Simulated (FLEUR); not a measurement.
# TiNb (Cmmm) in FLEUR: further runs, part 2 of 2

FLEUR MaX-R8.1 (later development tree).

### 6 Equation of state, SCAN, 18.38 Å³/atom (volume scaled by 1.04)

Changes to inp.xml since step 5:

```diff
@@ -27,3 +27,3 @@
       <xi:include xmlns:xi="http://www.w3.org/2001/XInclude" href="sym.xml"> </xi:include>
-      <bulkLattice scale="1.0000000000">
+      <bulkLattice scale="1.0131594038">
          <bravaisMatrix>
```

Potentials or basis: all-electron, FLAPW.

Command:

```console
> inpgen -f crystal.txt -profile fastHighL
> # inp.xml edited to the form shown
> fleur_MPI
```

Run time: 3.1 min. Hardware: 1 thread of Intel Xeon Platinum 8259CL at 2.50GHz (Skylake/Cascade Lake), shared host; peak memory 0.12 GiB.

The run converged. Its results:

* Free energy: -127214.6616 eV
* Band gap on the k mesh: none (metal or under the smearing width)
* Valence electrons inside the program's atomic spheres: Nb 10.70; Ti 10.32 (radii Nb 2.41, Ti 2.41 bohr)

Caveat: the meta-GGA is that of a development version, with a GGA for the radial functions and cores and without core tails.

### 7 Equation of state, SCAN, 18.73 Å³/atom (volume scaled by 1.06)

Changes to inp.xml since step 6:

```diff
@@ -27,3 +27,3 @@
       <xi:include xmlns:xi="http://www.w3.org/2001/XInclude" href="sym.xml"> </xi:include>
-      <bulkLattice scale="1.0131594038">
+      <bulkLattice scale="1.0196128224">
          <bravaisMatrix>
```

Command:

```console
> inpgen -f crystal.txt -profile fastHighL
> # inp.xml edited to the form shown
> fleur_MPI
```

Run time: 3.1 min. Hardware: 1 thread of Intel Xeon Platinum 8259CL at 2.50GHz (Skylake/Cascade Lake), shared host; peak memory 0.12 GiB.

The run converged. Its results:

```
Free energy                                           : -127214.6235 eV
Band gap on the k mesh                                : none (metal or under the smearing width)
Valence electrons inside the program's atomic spheres : Nb 10.67; Ti 10.29 (radii Nb 2.41, Ti 2.41 bohr)
```

Caveat: the meta-GGA is that of a development version, with a GGA for the radial functions and cores and without core tails.

### 8 Equation of state, SCAN

Potentials or basis: all-electron, FLAPW.

This step only gathers the single runs of the series.

What came out:

- Equilibrium volume: 17.33 Å³/atom
- Bulk modulus at fixed shape and positions: 142 GPa

Energy against volume, from the lowest point:
```tsv
volume (Å³/atom)	energy (meV/atom)
16.612	10.93
16.966	0.47
17.673	0.00
18.380	22.98
18.733	42.06
```

Caveat: the meta-GGA is that of a development version, with a GGA for the radial functions and cores and without core tails; the cell was scaled at fixed shape and fractional positions, which overstates the stiffness of a crystal with free parameters, most of all of layers and chains.
